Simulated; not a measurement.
## Calculated 45Sc NMR of the central transition for Sc2ZnS4

Cell: a computed structure from the Materials Project (it need not be an observed phase), taken as it stands.

```
Sc Zn S
1.0
     0.00000    5.25020    5.25020
     5.25020    0.00000    5.25020
     5.25020    5.25020    0.00000
Sc Zn S
4 2 8
Cartesian
  6.5628 3.9377 3.9377
  3.9377 6.5628 3.9377
  3.9377 3.9377 6.5628
  6.5628 6.5628 6.5628
  2.6251 2.6251 2.6251
  0.0000 0.0000 0.0000
  3.9837 6.5167 6.5167
  6.5167 3.9837 6.5167
  6.5167 6.5167 3.9837
  3.9837 3.9837 3.9837
  9.1418 6.6088 6.6088
  6.6088 9.1418 6.6088
  6.6088 6.6088 9.1418
  9.1418 9.1418 9.1418
```

Atoms are numbered from 1 in the order listed; like atoms form one site, named after its first atom.

Computed with an electronic-structure code: DFT, PBEsol, plane waves and PAW, scalar-relativistic, 420 eV cutoff, Γ-centred 5×5×5 k-points, Fermi–Dirac smearing 0.02 eV.

45Sc has I = 7/2 and Q = -220.0 mb (Pyykkö 2018); at 7.05 T its Larmor frequency is ν₀ = 73.0 MHz. Only the quadrupole interaction is simulated: positions count from each site's isotropic chemical shift, and J coupling is left out, as are shift anisotropy and dipolar coupling, which fast spinning averages.

Simulated pattern of one Sc site (fast magic-angle spinning, Gaussian broadening 0.06 kHz):

(offset (kHz), height): (-1.688, 0), (-1.649, 1), (-1.609, 3), (-1.569, 5), (-1.530, 5), (-1.490, 5), (-1.450, 5), (-1.411, 5), (-1.371, 5), (-1.331, 5), (-1.292, 5), (-1.252, 6), (-1.212, 6), (-1.173, 6), (-1.133, 6), (-1.094, 7), (-1.054, 18), (-1.014, 64), (-0.975, 74), (-0.935, 54), (-0.895, 45), (-0.856, 40), (-0.816, 38), (-0.776, 36), (-0.737, 35), (-0.697, 35), (-0.657, 34), (-0.618, 34), (-0.578, 35), (-0.538, 36), (-0.499, 38), (-0.459, 40), (-0.419, 43), (-0.380, 47), (-0.340, 55), (-0.300, 71), (-0.261, 100), (-0.221, 68), (-0.181, 10), (-0.142, 0)

Q: Which |C_Q| and η does the pattern imply?

A: The pattern spans 1.39 kHz before broadening and its centre of gravity is at -0.648 kHz, which fixes P_Q; the places of the horns and steps fix η. That gives P_Q = 4.31 MHz, |C_Q| = 4.31 MHz and η = 0.00. The sign of C_Q can't be read from the pattern.

An axis of threefold or higher order runs through Sc, so V_zz lies along it and η is zero.

With a gap of 0.4 eV on this mesh, small gradients can still move by 0.1 × 10²¹ V/m² or more as the k-mesh gets denser.

The run behind this (14 atoms in its input) took 11 s on one thread of Intel Xeon 6975P-C (Granite Rapids). Launch command: `dft run input.yaml --threads 1 --pin off --max-ram 2560MiB --backend cpu --events-out ev --progress --plain --runs-dir out`. The host was shared, and the program was a development build.
